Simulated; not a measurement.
NaCrO2:

```
Cr Na O
1.0
     1.49540    0.86337    5.25411
    -1.49540    0.86337    5.25411
     0.00000   -1.72674    5.25411
Cr Na O
1 1 2
Direct
  0.00000 0.00000 0.00000
  0.50000 0.50000 0.50000
  0.73280 0.73280 0.73280
  0.26720 0.26720 0.26720
```

The cell is a database's computed one.

Base run:

- Program: an electronic-structure code
- Functional: LDA
- Potentials or basis: built-in PAW
- Cutoff: 420 eV (not typed: the program's choice for these potentials)
- k mesh: 10 × 10 × 10
- Occupations: fermi-dirac, width 0.05 eV
- Spin: collinear spin, ferromagnetic start
- Starting moments: [3.0, 0.0, 0.0, 0.0] μB

Its results: band gap on the k mesh 0.86 eV, indirect (least direct gap 1.05 eV); pressure -8.4 GPa; net moment 3.00 μB per cell; site moments Cr +2.42; Na +0.00; O +0.03 μB; largest force 0.539 eV/Å.

**Question.** After a change of settings the same cell gave: band gap on the k mesh 2.47 eV, indirect (least direct gap 2.70 eV); pressure -0.2 GPa; net moment 3.00 μB per cell; site moments Cr +2.47; Na -0.00; O +0.03 μB; largest force 0.095 eV/Å. Which change was it?
A. functional from LDA to r2SCAN; cutoff from 420 eV (not typed: the program's choice for these potentials) to 500 eV (not typed: the program's choice for these potentials)
B. functional from LDA to PBE; occupations from fermi-dirac, width 0.05 eV to gaussian, width 0.017 eV
C. functional from LDA to BLYP

**Answer.** A.

r2SCAN gives the wider gap, since meta-GGAs in the generalised Kohn-Sham scheme recover part of the derivative discontinuity.

Caveats: a cell with one magnetic atom can't hold antiferromagnetic order, which such compounds often take; the PAW data sets come from PBE, with cores solved anew for the run's functional, which leaves a small shift of forces and pressure; the magnetic or orbital state may not be the lowest (some runs).

Wall-clock times with 4 atoms in the input: LDA band structure, 5.7 s; PBE single point (9 runs), 6.6 to 28 s each; BLYP band structure, 13 s; r2SCAN band structure, 27 s. They ran on 2 threads of various AMD EPYC, Arm Neoverse and Intel Xeon processors. Launch command: `dft run input.yaml --threads 2 --pin off --max-ram 5632MiB --backend cpu --events-out ev --progress --plain --runs-dir out`. The times give a sense of scale, and aren't a controlled comparison. The hosts were shared, and the program was a development build.
